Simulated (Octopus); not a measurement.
## LiBr under changes of volume

One of the cells (20.812 Å³/atom); the others are scaled copies at fixed shape and fractional positions:

```
Br Li
1.0
     0.00000    2.75065    2.75065
     2.75065    0.00000    2.75065
     2.75065    2.75065    0.00000
Br Li
1 1
Direct
  0.50000 0.50000 0.50000
  0.00000 0.00000 0.00000
```

- Program: Octopus 16.4
- Functional: PBE
- Potentials or basis: pseudodojo_pbe (PseudoDojo 0.5, PBE)
- Grid spacing: 0.139 Å
- k mesh: 8 × 8 × 8
- Occupations: fermi-dirac, width 0.05 eV
- Spin: no spin polarisation

| volume (Å³/atom) | energy over the lowest point (meV/atom) | gap on the mesh (eV) |
| --- | --- | --- |
| 19.563 | 6.34 | 5.22 |
| 19.979 | 2.38 | 5.12 |
| 20.395 | 0.00 | 5.03 |
| 20.812 | ? | ? |
| 21.228 | 0.99 | 4.85 |
| 21.644 | 2.33 | 4.77 |
| 22.060 | 5.14 | 4.70 |

**Question.** What does the run at 20.812 Å³/atom give?

**Answer.** Energy over the lowest point 0.00 meV/atom; gap on the mesh 4.94 eV.

Worked out: A Birch-Murnaghan fit of order 3 (a polynomial in V^(-2/3)) to the other rows has its minimum at 20.71 Å³/atom with B0 = V·E''(V) = 26 GPa (rough, since the energies scatter). It gives -0.17 meV/atom at 20.812 Å³/atom, against the run's 0.00. A straight line through the other rows of the gap, of slope -4.36 eV per unit of ln V (its deformation potential), gives 4.94 eV, against the run's 4.94.

Energies are extrapolated to zero smearing.

Spin-orbit coupling on Br is left out.

Time and hardware: 7 timed runs behind this (PBE equation of state; inputs of 2 atoms) needed 2.9 to 3.1 min of wall time each (median 3 min), on one thread of Arm Neoverse V1. Launch command: `OMP_NUM_THREADS=1 octopus > out.log`. The hosts were shared with other jobs.
